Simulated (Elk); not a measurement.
## Convergence of N

```yaml
crystal:
  lattice:
    - [2.51947, 0.00000, 0.00000]
    - [-1.25974, 2.18193, 0.00000]
    - [0.00000, 0.00000, 2.44600]
  atoms:
    - { symbol: N, position: [0.66667, 0.33333, 0.25000] }
    - { symbol: N, position: [0.33333, 0.66667, 0.75000] }
```

Atom numbers follow the list: N1, N2.

The cell is the one relaxed in the Materials Project (mp-1061298), not relaxed further here; entries there can be hypothetical.

Sphere radii of the base run: N 1.64 bohr.

Computed with DFT, PBE, all-electron APW+lo, Dirac cores, scalar-relativistic bands in Elk 11.2.3 with local patches.

Numerical set-up: a Γ-centred 13×13×12 k mesh, Fermi–Dirac smearing of 0.0544 eV, R·Kmax = 8 on the mean sphere radius, lmax = 10, no spin polarisation; no run of a second program bears this one out, and levels, gaps and moments can depend on Elk's basis and start. One setting is then changed at a time.

```csv
k mesh,free energy less the base's (meV/atom),Vzz N1 (10²¹ V/m²),N1 1s below the Fermi level (eV),charge in the sphere of N1 (e),loops,basis size at Γ
13×13×12 (base),0.0,2.50,379.33,5.743,16,215
3×3×3,?,3.66,379.31,5.744,16,215
6×6×6,-7.1,2.54,379.16,5.744,16,215
18×18×17,?,2.39,379.27,5.743,16,215
```

(1) Give the missing entry: row "18×18×17", column "free energy less the base's (meV/atom)".

(2) What belongs in the row "3×3×3", column "free energy less the base's (meV/atom)"?

Results:

(1) -1.1.

(2) -26.0.

Cost: 4 timed runs behind this (inputs of 2 atoms) took 5 s to 2.2 min of wall time each, on one thread of Arm Neoverse N1 (where recorded). Some hosts were shared, so the times are rough.
